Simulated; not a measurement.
The system is TiSi.

```xyz
2
Lattice="3.7989 0.0000 0.0000 0.0000 1.8067 2.1395 0.0000 -1.8067 2.1395" Properties=species:S:1:pos:R:3 pbc="T T T"
Ti    0.0000    0.0000    0.1919
Si    1.8995    0.0000    2.3819
```

The cell comes from a database or a generator and needn't be the stable form of this composition.

Base run:

| Item | Value |
| --- | --- |
| Program | unnamed code |
| Functional | PBEsol |
| Potentials or basis | all-electron LAPW, scalar-relativistic |
| Cutoff | 237 eV (chosen from the basis error) |
| Basis error allowed | 0.001 eV/atom |
| k mesh | 7 × 10 × 10 |
| Occupations | fermi-dirac, width 0.05 eV |
| Spin | no spin polarisation |
| Hubbard terms | Ti d U = 8 eV |

Its results: band gap on the k mesh none (metal or under the smearing width); pressure 18.0 GPa; largest force 0.121 eV/Å.

**Question.** The run is repeated on the same cell with these changes: hubbard terms from Ti d U = 8 eV to Ti d U = 2 eV. What comes out?

**Answer.** Band gap on the k mesh none (metal or under the smearing width); pressure -1.8 GPa; largest force 0.048 eV/Å.

Caveats: U is the effective U less J, on atomic orbitals that reach past the spheres; U without spin polarisation on a metal has little footing; the U is typed as a test and isn't derived for this compound.

Cost: of two timed runs behind this (inputs of 2 atoms), the shorter took 52 s of wall time and the longer 79 s, on one thread of Intel Xeon at 2.5 GHz (Skylake/Cascade Lake). Launch command: `dft run input.yaml --threads 1 --pin off --max-ram 3072MiB --backend cpu --events-out ev --progress --plain --runs-dir out`. The hosts were shared, so the times are rough. The program was a development build.
